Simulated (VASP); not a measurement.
Runs of VASP 6.6.1 on GaBi. The cell holds a slab with vacuum, 6 atoms: a = 4.501 Å, b = 4.501 Å, c = 23.269 Å, α = 90.00°, β = 90.00°, γ = 120.00°. 

```csv
level,gap on the mesh (eV),largest force (eV/Å),work function (eV)
BLYP,none,0.82,(a)
PBEsol,none,0.70,3.70
RPBE,none,0.77,(b)
PW91,none,0.74,3.68
revPBE,none,0.76,3.50
```

Alike in all rows: task work function; potentials or basis VASP PAW PBE potentials, release 64 (Bi_d, Ga_d); no spin polarisation; cell as given; k mesh 5 × 5 × 1; cutoff (eV) 520; smearing fermi-dirac 0.05 eV.

Task: Fill in the values left out.

Result: (a) 3.40; (b) 3.49.

Caveats: the PAW data sets were made with another functional, which shifts forces and pressure a little; spin-orbit coupling is left out, which moves the levels of the heavy elements.

A k mesh can miss the band edges, and the runs leave out spin-orbit coupling on Bi, Ga.

A gap of «none» marks a metal or a gap under the smearing width.

Runs at the PBE level aren't shown here.

Timing: 5 timed runs behind this needed 6.5 to 13 min of wall time each (median 7.1 min), on one MPI rank of AMD EPYC 7R13 (Zen 3). Launch command: `mpirun -np 1 vasp_std > vasp.out`. The hosts were shared with other jobs, which can slow a run.
